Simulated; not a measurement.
# ZnCdGa4S8: gradients and densities at the nuclei

Aim: the electric field gradients, contact densities and, where there is spin, contact fields at the nuclei of ZnCdGa4S8, and how far they depend on positions and on the level of theory. The cell is a computed entry of the Materials Project. Planned: a single point, then r2SCAN, then PBE, crystal datasets.

Computed with an electronic-structure code (DFT, PBE, plane-wave PAW, default files, scalar-relativistic, as far as a step names no other, unless a step's input says otherwise).

2 further runs of the same task are left out: 2 that didn't finish.

## (1) The starting structure

Symmetry: P-4, No. 81, tetragonal system. The conventional cell has a = 5.511 Å, b = 5.511 Å, c = 10.412 Å, α = 90.00°, β = 90.00°, γ = 90.00°. Zn (site symmetry -4) has 4 S at 2.39 Å as nearest neighbours. Around Cd (site symmetry -4) lie 4 S at 2.53 Å. Ga (site symmetry -4) is surrounded by 4 S at 2.31 Å. Ga (site symmetry -4) is surrounded by 4 S at 2.32 Å. Around Ga (site symmetry 2) lie 4 S at 2.30 to 2.31 Å. Around S (site symmetry 1) lie 2 Ga at 2.31 to 2.32 Å and 1 Zn at 2.39 Å. S (site symmetry 1) has 2 Ga at 2.30 to 2.31 Å and 1 Cd at 2.53 Å as nearest neighbours.

As a file:

```
Zn Cd Ga S
1.0
     5.51051    0.00000    0.00000
     0.00000    5.51051    0.00000
     0.00000    0.00000   10.41210
Zn Cd Ga S
1 1 4 8
Direct
  0.50000 0.50000 0.50000
  0.00000 0.00000 0.00000
  0.50000 0.50000 0.00000
  0.00000 0.00000 0.50000
  0.00000 0.50000 0.25358
  0.50000 0.00000 0.74642
  0.24374 0.75509 0.37255
  0.73293 0.26882 0.86242
  0.75626 0.24491 0.37255
  0.26707 0.73118 0.86242
  0.73118 0.73293 0.13758
  0.24491 0.24374 0.62745
  0.26882 0.26707 0.13758
  0.75509 0.75626 0.62745
```

## (2) Gradients at the starting positions

File input.yaml:

```yaml
crystal:
  lattice:
    - [5.510507, 0.0, 0.0]
    - [0.0, 5.510507, 0.0]
    - [0.0, 0.0, 10.4121]
  atoms:
    - { symbol: Zn, position: [0.5, 0.5, 0.5] }
    - { symbol: Cd, position: [0.0, 0.0, 0.0] }
    - { symbol: Ga, position: [0.5, 0.5, 0.0] }
    - { symbol: Ga, position: [0.0, 0.0, 0.5] }
    - { symbol: Ga, position: [0.0, 0.5, 0.253584] }
    - { symbol: Ga, position: [0.5, 0.0, 0.746416] }
    - { symbol: S, position: [0.243735, 0.755095, 0.372549] }
    - { symbol: S, position: [0.732934, 0.268823, 0.862416] }
    - { symbol: S, position: [0.756265, 0.244905, 0.372549] }
    - { symbol: S, position: [0.267066, 0.731177, 0.862416] }
    - { symbol: S, position: [0.731177, 0.732934, 0.137584] }
    - { symbol: S, position: [0.244905, 0.243735, 0.627451] }
    - { symbol: S, position: [0.268823, 0.267066, 0.137584] }
    - { symbol: S, position: [0.755095, 0.756265, 0.627451] }
kpoints:
  mp_grid: { grid: [5, 5, 3] }
scf:
  occupations: { method: fermi_dirac, width: 0.02 }
hamiltonian:
  xc: pbe
  pseudopotentials: { kind: paw }
output:
  forces: true
  stress: true
  populations: true
  efg:
    quadrupole_moments_barn: { Zn: 0.122, Ga: 0.107, S: -0.0694 }
    contact_densities: true
  write_density: true
  write_potential: true
  elf: true
  volumetric_format: npy
```

The run is started by

```console
> dft run input.yaml --threads 1 --pin off --max-ram 2560MiB --backend cpu --events-out ev --progress --plain --runs-dir out
```

Standard output:

```text
Warning: RAYON_NUM_THREADS=1 ignored (pool sized by the plan → 1); use --threads N
Cd: output.efg is read without spin–orbit coupling, which moves field gradients at and beside such atoms by some per cent and up to a factor of two; PAW files take it under magnetization.noncollinear and magnetization.spin_orbit
Engine: dft, aarch64-unknown-linux-gnu
Pseudopotentials: kind: paw
Pseudopotential: Zn, paw, valence charge 12, recommended cutoff 420 eV (normal), Zn.paw
Pseudopotential: Cd, paw, valence charge 20, recommended cutoff 420 eV (normal), Cd.paw
Pseudopotential: Ga, paw, valence charge 13, recommended cutoff 420 eV (normal), Ga.paw
Pseudopotential: S, paw, valence charge 6, recommended cutoff 420 eV (normal), S.paw
Functional definition: PBE
  parameter kappa = 0.804
  parameter beta = 0.06672455060314922
  exchange = pbe_x(kappa = kappa, mu = beta*pi^2/3)
  correlation = pbe_c(beta = beta)
Crystal: 14 atoms, lattice volume = 316.171 Å³
Basis set: ecut = 420 eV, 6175 PW (Γ), exchange–correlation on 80×80×144 points (8 copies of the dense FFT grid, shifted against one another)
Bands: 80, of which v1, the nominal top of the filled ones, is band 66 counted from 1 (65 counted from 0)
Symmetry: 4 space group operations
Space group: P-4 (ITA 81), of the structure as read, at distance tolerance 6.8e-5 Å
k-points: 14 of 75 (time reversal used)
Non-local potential: Zn, projectors of the file, l = 0: 2, l = 1: 2, l = 2: 3, l = 3: 1
Non-local potential: Cd, projectors of the file, l = 0: 3, l = 1: 2, l = 2: 2, l = 3: 1
Non-local potential: Ga, projectors of the file, l = 0: 2, l = 1: 2, l = 2: 3, l = 3: 1
Non-local potential: S, projectors of the file, l = 0: 2, l = 1: 2, l = 2: 2
PAW form: soft (Blöchl's): semilocal exchange-correlation on the pseudo side does not see the compensation charge
PAW one-centre angular grid: Zn, 590 points (default); XC on 64 Gauss nodes
PAW one-centre angular grid: Cd, 590 points (default); XC on 64 Gauss nodes
PAW one-centre angular grid: Ga, 590 points (default); XC on 64 Gauss nodes
PAW one-centre angular grid: S, 110 points (default); XC on 64 Gauss nodes
Initial density: superposition of atomic densities (neutral atoms: chi_scale 0, normalization atom), corrected by the library's trained network
Initial wavefunctions: pseudopotential atomic-orbital guess
Functional: x = pbe(κ = 0.804, μ = 0.2195149727645171), c = pbe(β = 0.06672455060314922)
SCF iter   1: F=—  HF=-33932.021845 eV  |F-HF|=—  |Δ(HF+E_count)|=         —  Δρ=6.79e-4  dr2=1.18e-3  ethr=1.77e-3  ⟨swp⟩=6.3  Hψ=4200  notcnv=0  defer=10
preconditioner: auto → Resta (q_TF=auto, 2.359 Å⁻¹)  ε∞=4.3  [insulator: Δε(μ)=2.138 eV  Ē_g=12.873 eV  σ=0.020 eV  W_gap=1.00  n_scr=58 (ndim 8)  ℏωp=23.3 eV  f_vac=0.036  D(μ)=0.00/eV (n_scr^D=0)  ε∞_Penn≈4.3]
SCF iter   2: F=—  HF=-33932.025066 eV  |F-HF|=—  |Δ(HF+E_count)|=   3.22e-3  Δρ=3.76e-4  dr2=3.09e-4  ethr=8.97e-7  ⟨swp⟩=3.0  Hψ=2506  notcnv=0  defer=61
SCF iter   3: F=—  HF=-33932.025519 eV  |F-HF|=—  |Δ(HF+E_count)|=   4.53e-4  Δρ=1.49e-4  dr2=4.84e-5  ethr=2.34e-7  ⟨swp⟩=2.0  Hψ=1798  notcnv=0  defer=61
SCF iter   4: F=—  HF=-33932.025700 eV  |F-HF|=—  |Δ(HF+E_count)|=   1.81e-4  Δρ=6.36e-5  dr2=1.21e-5  ethr=3.66e-8  ⟨swp⟩=2.1  Hψ=1867  notcnv=0  defer=61
SCF iter   5: F=—  HF=-33932.025703 eV  |F-HF|=—  |Δ(HF+E_count)|=   2.75e-6  Δρ=2.71e-5  dr2=3.00e-6  ethr=9.16e-9  ⟨swp⟩=2.0  Hψ=1427  notcnv=0  defer=61
SCF iter   6: F=—  HF=-33932.025706 eV  |F-HF|=—  |Δ(HF+E_count)|=   3.12e-6  Δρ=1.23e-5  dr2=4.93e-7  ethr=2.27e-9  ⟨swp⟩=2.0  Hψ=1814  notcnv=0  defer=61
SCF iter   7: F=-33932.025706 eV  HF=-33932.025706 eV  |F-HF|=8.77e-8  |Δ(HF+E_count)|=   1.60e-7  Δρ=4.29e-6  dr2=6.92e-8  ethr=7.58e-11  ⟨swp⟩=11.7  Hψ=8436  notcnv=0
SCF 1 converged in 7 iterations: F = -33932.025706 eV  dr2 = 6.92e-8
SCF converged after 7 iterations
Free energy (F): -33932.025706 eV
Harris-Foulkes:  -33932.025706 eV  (|F-HF|=8.77e-8)
Internal energy: -33932.025706 eV  (E = F + TS)
E sigma→0 (E₀):  -33932.025706 eV
Fermi energy:    5.993829 eV
--- Per-component energies (eV) ---
  E_band       = -918.572437
  E_kinetic    = 1947.033416
  E_local      = -16598.964248  (includes V_loc(G=0)·N_el)
  E_nonlocal   = 2585.119702
  E_hartree    = 7494.462710
  E_xc         = -1361.634793
  E_vxc        = -1198.004538  (∫ρ·V_xc dr)
  E_paw        = -18681.483152  (= ΣΔE_a)
  E_vpaw       = -2642.683408  (= ΣTr[D̂ρ^β])
  E_aug_tail   = -0.000821  (compensation charges beyond the density's cutoff)
  E_ewald      = -9316.558520
  E_smearing   = -0.000000  (= −TS)
  E_closure    = 0.000000  (closes the sum)
  Σ components = -33932.025706   (vs F -33932.025706, Δ=0.00e0)
--- Forces (eV/Å), atoms counted from 1 ---
  atom   1  Zn    -0.00000000    -0.00000000     0.00000000
  atom   2  Cd    -0.00000000     0.00000000     0.00000000
  atom   3  Ga     0.00000000    -0.00000000     0.00000000
  atom   4  Ga    -0.00000000    -0.00000000     0.00000000
  atom   5  Ga     0.00000000    -0.00000000     0.03691955
  atom   6  Ga     0.00000000    -0.00000000    -0.03691955
  atom   7  S      0.01780860     0.04724981     0.01888401
  atom   8  S      0.05212682     0.02884731    -0.02027826
  atom   9  S     -0.01780860    -0.04724981     0.01888401
  atom  10  S     -0.05212682    -0.02884731    -0.02027826
  atom  11  S     -0.02884731     0.05212682     0.02027826
  atom  12  S     -0.04724981     0.01780860    -0.01888401
  atom  13  S      0.02884731    -0.05212682     0.02027826
  atom  14  S      0.04724981    -0.01780860    -0.01888401
  max |Σ_I F_I| component: 2.08e-17 eV/Å
--- Stress (GPa, compression-positive) ---
        0.179665      -0.000000      -0.000000
        0.000000       0.179665      -0.000000
       -0.000000      -0.000000       0.366992
  P = ⅓ Tr σ = 0.2421 GPa (2.421 kbar)
--- PAW observables at the nuclei: V_zz in 10²¹ V/m², potentials from the cell's mean, atoms counted from 1 ---
  atom   1  Zn V_zz =    +1.949079   η = 0.0000   by run symmetry: allowed   C_q = +5.7497 MHz
            electrostatic potential = -3940.457845 V   contact ρ = 166602.152576 e/Å³
  atom   2  Cd V_zz =    +2.291049   η = 0.0000   by run symmetry: allowed
            electrostatic potential = -7702.593156 V   contact ρ = 1035902.933808 e/Å³
  atom   3  Ga V_zz =    -1.406687   η = 0.0000   by run symmetry: allowed   C_q = -3.6394 MHz
            electrostatic potential = -4128.233561 V   contact ρ = 187408.594933 e/Å³
  atom   4  Ga V_zz =    +1.148346   η = 0.0000   by run symmetry: allowed   C_q = +2.9711 MHz
            electrostatic potential = -4128.211438 V   contact ρ = 187408.853590 e/Å³
  atom   5  Ga V_zz =    -0.841302   η = 0.5872   by run symmetry: allowed   C_q = -2.1767 MHz
            electrostatic potential = -4128.285810 V   contact ρ = 187408.610381 e/Å³
  atom   6  Ga V_zz =    -0.841302   η = 0.5872   by run symmetry: allowed   C_q = -2.1767 MHz
            electrostatic potential = -4128.285810 V   contact ρ = 187408.610381 e/Å³
  atom   7  S  V_zz =   -10.856157   η = 0.3764   by run symmetry: allowed   C_q = +18.2175 MHz
            electrostatic potential = -1632.050432 V   contact ρ = 19768.121185 e/Å³
  atom   8  S  V_zz =    -9.254045   η = 0.7424   by run symmetry: allowed   C_q = +15.5291 MHz
            electrostatic potential = -1632.084879 V   contact ρ = 19768.328541 e/Å³
  atom   9  S  V_zz =   -10.856157   η = 0.3764   by run symmetry: allowed   C_q = +18.2175 MHz
            electrostatic potential = -1632.050432 V   contact ρ = 19768.121185 e/Å³
  atom  10  S  V_zz =    -9.254045   η = 0.7424   by run symmetry: allowed   C_q = +15.5291 MHz
            electrostatic potential = -1632.084879 V   contact ρ = 19768.328541 e/Å³
  atom  11  S  V_zz =    -9.254045   η = 0.7424   by run symmetry: allowed   C_q = +15.5291 MHz
            electrostatic potential = -1632.084879 V   contact ρ = 19768.328541 e/Å³
  atom  12  S  V_zz =   -10.856157   η = 0.3764   by run symmetry: allowed   C_q = +18.2175 MHz
            electrostatic potential = -1632.050432 V   contact ρ = 19768.121185 e/Å³
  atom  13  S  V_zz =    -9.254045   η = 0.7424   by run symmetry: allowed   C_q = +15.5291 MHz
            electrostatic potential = -1632.084879 V   contact ρ = 19768.328541 e/Å³
  atom  14  S  V_zz =   -10.856157   η = 0.3764   by run symmetry: allowed   C_q = +18.2175 MHz
            electrostatic potential = -1632.050432 V   contact ρ = 19768.121185 e/Å³
--- Band table (eV; the first three rows and the last of 14) ---
  k-point 0: bands = ["-96.2527", "-57.3386", "-57.3171", "-57.3171", "-9.2795", "-9.2795", "-9.2717", "-9.2693", "-9.2693", "-9.2100", "-9.2070", "-9.0989", "-9.0746", "-9.0746", "-9.0635", "-9.0635", "-9.0493", "-9.0385", "-9.0347", "-9.0260", "-8.9994", "-8.9969", "-8.9768", "-8.9762", "-8.0586", "-7.2743", "-7.1999", "-6.3030", "-6.3030", "-6.2552", "-6.2552", "-6.1798", "-2.3929", "-2.3221", "-2.2515", "-2.2515", "-2.2377", "-1.4492", "-1.0295", "-0.8439", "-0.8433", "-0.8433", "-0.7797", "-0.5627", "-0.0068", "0.2230", "1.7757", "1.7823", "1.7823", "1.8385", "2.2988", "2.3743", "2.3743", "2.5851", "2.6957", "3.2806", "3.2806", "3.4297", "3.5643", "3.6755", "3.6755", "4.2769", "4.2769", "4.8903", "4.8903", "4.9141", "7.0531", "8.2530", "8.2942", "8.5354", "8.5448", "8.5448", "8.7969", "9.1666", "9.4009", "10.2666", "10.5483", "10.6719", "10.6719", "11.3248"]
  k-point 1: bands = ["-96.2527", "-57.3386", "-57.3171", "-57.3171", "-9.2792", "-9.2792", "-9.2697", "-9.2697", "-9.2645", "-9.2430", "-9.1642", "-9.1198", "-9.0719", "-9.0719", "-9.0660", "-9.0660", "-9.0494", "-9.0382", "-9.0338", "-9.0258", "-8.9991", "-8.9977", "-8.9775", "-8.9753", "-7.9540", "-7.6592", "-6.7634", "-6.3428", "-6.2985", "-6.2985", "-6.2598", "-6.2598", "-2.4153", "-2.3115", "-2.2517", "-2.2517", "-2.2382", "-1.3364", "-1.1048", "-0.8441", "-0.8441", "-0.7798", "-0.7363", "-0.5787", "-0.1623", "0.1862", "1.8545", "1.8962", "1.8962", "2.0531", "2.0903", "2.2002", "2.2002", "2.5031", "2.8963", "3.2822", "3.3415", "3.3415", "3.6570", "3.6570", "3.8087", "4.4072", "4.4072", "4.4640", "4.7463", "4.7463", "7.5586", "8.3007", "8.4713", "8.6682", "8.7798", "8.9393", "8.9393", "8.9738", "9.2124", "9.8085", "9.9082", "9.9082", "10.5866", "11.1057"]
  k-point 2: bands = ["-96.2527", "-57.3386", "-57.3171", "-57.3171", "-9.2847", "-9.2797", "-9.2774", "-9.2701", "-9.2614", "-9.2132", "-9.1979", "-9.1015", "-9.0909", "-9.0734", "-9.0712", "-9.0643", "-9.0483", "-9.0371", "-9.0319", "-9.0244", "-8.9991", "-8.9969", "-8.9766", "-8.9761", "-7.9443", "-7.2410", "-7.1348", "-6.4244", "-6.3597", "-6.3267", "-6.2703", "-6.1822", "-2.3888", "-2.3461", "-2.2735", "-2.2580", "-2.2217", "-1.3782", "-1.0084", "-0.9770", "-0.8477", "-0.7698", "-0.7516", "-0.4025", "0.0612", "0.2250", "1.4560", "1.4840", "1.9050", "2.0930", "2.2251", "2.3779", "2.4955", "2.5621", "2.6438", "3.0254", "3.3183", "3.4277", "3.5386", "3.5866", "3.9964", "4.1831", "4.3152", "4.4393", "4.6860", "4.7979", "7.7536", "8.3425", "8.6216", "8.7885", "8.9019", "9.0002", "9.1012", "9.4374", "9.8425", "9.9453", "10.5156", "10.7393", "10.8788", "11.2468"]
  k-point 13: bands = ["-96.2527", "-57.3386", "-57.3171", "-57.3171", "-9.2977", "-9.2976", "-9.2730", "-9.2657", "-9.2294", "-9.2239", "-9.1690", "-9.1579", "-9.0994", "-9.0972", "-9.0821", "-9.0768", "-9.0452", "-9.0301", "-9.0260", "-9.0175", "-8.9974", "-8.9973", "-8.9766", "-8.9764", "-7.2805", "-7.1684", "-6.9350", "-6.8350", "-6.5365", "-6.4699", "-6.3723", "-6.3393", "-2.3634", "-2.3224", "-2.2764", "-2.2455", "-2.2032", "-1.0790", "-1.0398", "-0.9477", "-0.7983", "-0.7606", "-0.7278", "-0.6698", "-0.3014", "-0.2443", "0.4373", "0.7090", "1.7450", "1.7759", "2.4378", "2.6404", "3.0510", "3.1327", "3.2167", "3.4335", "3.5210", "3.6527", "3.8698", "3.9539", "4.1487", "4.2083", "4.4392", "4.5126", "4.6029", "4.6897", "7.9895", "8.2212", "8.4376", "8.5334", "8.8854", "9.0493", "10.4858", "10.6779", "10.6898", "10.8633", "10.9076", "11.1052", "11.4611", "11.5402"]
--- Löwdin populations: 14 sites ---
  site symbol       q [e]
     0     Zn     10.7220
     1     Cd     18.7030
     2     Ga     12.7185
     3     Ga     12.6959
     4     Ga     12.7325
     5     Ga     12.7325
     6      S      6.3698
     7      S      6.3605
     8      S      6.3698
     9      S      6.3605
    10      S      6.3605
    11      S      6.3698
    12      S      6.3605
    13      S      6.3698
  spilling = 0.005865 (of n_electrons = 132.000000)
```

Wall time 61 s (1 thread of Arm Neoverse V1, shared host); peak memory 0.67 GiB.

State: gap on the mesh 2.14 eV, largest force 0.063 eV/Å, pressure 0.2 GPa.

Like atoms gathered into sites:

| site | atoms | first shell | V_zz (10²¹ V/m²) | η | C_Q (MHz) |
| --- | --- | --- | --- | --- | --- |
| Zn | 1 | 4 S at 2.39 Å | 1.95 | 0.00 | 5.75 (⁶⁷Zn) |
| Cd | 2 | 4 S at 2.53 Å | 2.29 | 0.00 | – |
| Ga3 | 3 | 4 S at 2.31 Å | -1.41 | 0.00 | -3.64 (⁷¹Ga) |
| Ga4 | 4 | 4 S at 2.32 Å | 1.15 | 0.00 | 2.97 (⁷¹Ga) |
| Ga5 | 5, 6 | 4 S at 2.30–2.31 Å | -0.84 | 0.59 | -2.18 (⁷¹Ga) |
| S7 | 7, 9, 12, 14 | 2 Ga at 2.31–2.32 Å, 1 Zn at 2.39 Å | -10.86 | 0.38 | 18.2 (³³S) |
| S8 | 8, 10, 11, 13 | 2 Ga at 2.30–2.31 Å, 1 Cd at 2.53 Å | -9.25 | 0.74 | 15.5 (³³S) |

C_Q = eQV_zz/h, which is 24.18 MHz for Q = 1 b and V_zz = 10²¹ V/m²; η = (V_xx − V_yy)/V_zz. Quadrupole moments are those of Pyykkö's year-2017 table. A dash under C_Q marks elements without a common quadrupolar isotope.

Direction of the V_zz axis (Cartesian unit vector):

```csv
site,atom,x,y,z
Zn,1,0.00,0.00,1.00
Cd,2,0.00,0.00,1.00
Ga3,3,0.00,0.00,1.00
Ga4,4,0.00,0.00,1.00
Ga5,5,0.99,0.13,0.00
S7,7,-0.41,-0.63,0.66
S8,8,-0.34,-0.66,0.67
```

Density in a lattice plane of the grid's cell (edges 5.51 and 10.41 Å, at 0.000 of the third edge), which holds Cd and Ga.

Ten even steps from ' ' (-0.01 e/Å³) to '@' (47.70 e/Å³):
```
..                      
                        
                        
                        
          ..@@..        
            ..          
                        
                        
                        
@@..                  ..
                        
                        
                        
                        
                        
                        
                        
                        
..                      
++::                  ::
```
Columns run along the first of these edges and rows up along the second, over one cell in 12 and 20 even steps from the bottom left corner. Atoms in the plane (fractional): Cd at (0.00, 0.00), Ga at (0.00, 0.50), Ga at (0.50, 0.75).

ELF in the same plane.

Values, 12 rows by 6 columns:
```
0.33 0.17 0.28 0.07 0.28 0.17
0.05 0.20 0.34 0.24 0.34 0.20
0.01 0.05 0.22 0.32 0.22 0.05
0.07 0.32 0.41 0.22 0.41 0.32
0.24 0.42 0.39 0.10 0.39 0.42
0.29 0.22 0.06 0.01 0.06 0.22
0.24 0.37 0.32 0.01 0.32 0.37
0.07 0.43 0.53 0.02 0.53 0.43
0.01 0.03 0.03 0.01 0.03 0.03
0.05 0.24 0.40 0.02 0.40 0.24
0.33 0.16 0.24 0.01 0.24 0.16
0.93 0.29 0.06 0.00 0.06 0.29
```
Columns run along the first of these edges and rows up along the second, over one cell in 6 and 12 even steps from the bottom left corner. Atoms in the plane (fractional): Cd at (0.00, 0.00), Ga at (0.00, 0.50), Ga at (0.50, 0.75).

Both are smooth fields of the valence electrons: close to the nuclei they are not physical.

The highest ELF values outside the cores: 0.94 beside S, off the lines to its neighbours, 0.9 Å from S; 0.89 on the S–Zn line, 0.9 Å from S; 0.89 on the S–Cd line, 0.8 Å from S.

[end of part 1 of 3]
